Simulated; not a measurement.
TaS2:

```
CELL_PARAMETERS angstrom
3.33852 0.00000 0.00000
-1.66926 2.89124 0.00000
0.00000 0.00000 12.55107
ATOMIC_POSITIONS crystal
Ta 0.00000 0.00000 0.75000
Ta 0.00000 0.00000 0.25000
S 0.33333 0.66667 0.37347
S 0.66667 0.33333 0.87347
S 0.66667 0.33333 0.62653
S 0.33333 0.66667 0.12653
```

The cell is a database's computed one.

```yaml
Program: an electronic-structure code
Task: relaxation of cell and atoms
Functional: BLYP
Dispersion: D3(BJ)
Potentials_or_basis: built-in PAW
Cutoff: "420 eV (not typed: the program's choice for these potentials)"
k_mesh: 9 × 9 × 3
Occupations: fermi-dirac, width 0.05 eV
Spin: no spin polarisation
```

At the start: volume 20.19 Å³/atom.

Question: How do energy, volume and symmetry change on relaxing?

Answer: It ends after 6 steps and the volume is 18.20 Å³/atom (-9.9 %); space group P6_3/mmc (No. 194, to 0.05 Å).

The path:
| step | energy change (eV) | largest force (eV/Å) | volume (Å³) |
| --- | --- | --- | --- |
| 1 | 0.0000 | 0.5362 | 121.15 |
| 2 | -0.1625 | 0.3769 | 111.58 |
| 3 | -0.2383 | 0.2868 | 108.29 |
| 4 | -0.2479 | 0.0329 | 109.60 |
| 5 | -0.2484 | 0.0017 | 109.20 |
| 6 | -0.2475 | 0.0018 | 109.20 |

Final structure:
```yaml
crystal:
  lattice:
    - [3.32242, 0.00000, 0.00000]
    - [-1.66121, 2.87730, 0.00000]
    - [0.00000, 0.00000, 11.42259]
  atoms:
    - { symbol: Ta, position: [0.00000, 0.00000, 0.75000] }
    - { symbol: Ta, position: [0.00000, 0.00000, 0.25000] }
    - { symbol: S, position: [0.33333, 0.66667, 0.38702] }
    - { symbol: S, position: [0.66667, 0.33333, 0.88702] }
    - { symbol: S, position: [0.66667, 0.33333, 0.61298] }
    - { symbol: S, position: [0.33333, 0.66667, 0.11298] }
```

Caveat: the plane-wave basis is chosen anew once the cell has moved, so the energies of steps on either side of that aren't comparable; the PAW data sets come from PBE, with cores solved anew for the run's functional, which leaves a small shift of forces and pressure.

Cost: the BLYP+D3(BJ) cell relaxation behind this (6 atoms in its input) needed 13 s (wall time) on 2 threads of Arm Neoverse V1, with a peak memory of 0.43 GiB. The command was `dft run input.yaml --threads 2 --pin off --max-ram 5120MiB --backend cpu --events-out ev --progress --plain --runs-dir out`. The host was shared, so the time is rough. The program was a development build.
